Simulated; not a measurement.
Density of states of HfS (P-6m2, a = 3.399 Å, b = 3.399 Å, c = 3.451 Å, α = 90.00°, β = 90.00°, γ = 120.00°), in states per eV and primitive cell, averaged over bins of 0.5 eV. Computed with DFT PBE, scalar-relativistic, plane waves, PAW.

Plane waves to 420 eV, a k mesh through Γ of 12×12×12 on the computed 2-atom cell and Gaussian smearing (0.10 eV); no spin polarisation.

The cell is relaxed at this level. The states (both spins) are summed by tetrahedra on a 18×18×18 mesh at the self-consistent density. Energies are bin centres; the table starts no lower than −8 eV and ends at 6 eV, or lower where the solved bands end.

It is a metal at this level.

```tsv
E − E_F (eV)	total	Hf 5d	S 3p	Hf 6s	S 3s
-7.80	0.71	0.14	0.45	0.09	0.01
-7.30	1.61	0.36	1.03	0.16	0.02
-6.80	1.26	0.30	0.83	0.09	0.03
-6.30	1.15	0.24	0.82	0.04	0.02
-5.80	1.33	0.28	0.96	0.03	0.02
-5.30	1.97	0.45	1.44	0.03	0.01
-4.80	1.70	0.39	1.26	0.01	0.01
-4.30	1.32	0.27	1.02	0.01	0.00
-3.80	0.81	0.17	0.62	0.00	0.00
-3.30	0.00	0.00	0.00	0.00	0.00
-2.80	0.04	0.03	0.00	0.00	0.00
-2.30	0.27	0.23	0.02	0.01	0.00
-1.80	0.57	0.48	0.04	0.02	0.01
-1.30	1.98	1.54	0.13	0.17	0.02
-0.80	0.94	0.78	0.04	0.04	0.01
-0.30	0.19	0.17	0.01	0.00	0.00
0.20	0.25	0.23	0.00	0.00	0.00
0.70	0.96	0.82	0.06	0.01	0.01
1.20	1.46	1.13	0.12	0.05	0.04
1.70	1.92	1.40	0.16	0.09	0.09
2.20	1.63	1.12	0.14	0.07	0.12
2.70	1.98	1.26	0.18	0.17	0.17
3.20	2.41	1.61	0.29	0.15	0.15
3.70	2.06	1.42	0.26	0.14	0.07
4.20	1.60	1.04	0.23	0.16	0.03
4.70	1.75	0.95	0.28	0.28	0.03
5.20	1.36	0.54	0.26	0.28	0.02
5.70	1.59	0.56	0.31	0.27	0.03
```

The columns after the total are the main Löwdin projections on the occupied valence shells of the potentials; 1 other is left out. The rest of the total lies in those, in shells that are empty in the free atom, which aren't projected, and between the atoms.

Spin-orbit coupling is left out, which matters for the bands of heavy elements.

Whether HfS exists in this form wasn't checked.

Run times: 3 timed runs behind this (inputs of 2 to 32 atoms) took 16 to 25 s of wall time each, on 1 to 10 threads of Intel Xeon 6975P-C (Granite Rapids) or Intel Xeon Platinum 8259CL (Skylake/Cascade Lake), where recorded. Of these: PBE single point, 21 s on one thread. Launch command of the longest: `dft run input.yaml --threads 10 --pin off --max-ram 40960MiB --backend cpu --events-out ev --progress --plain --runs-dir out`. Some hosts were shared, and the program was a development build.
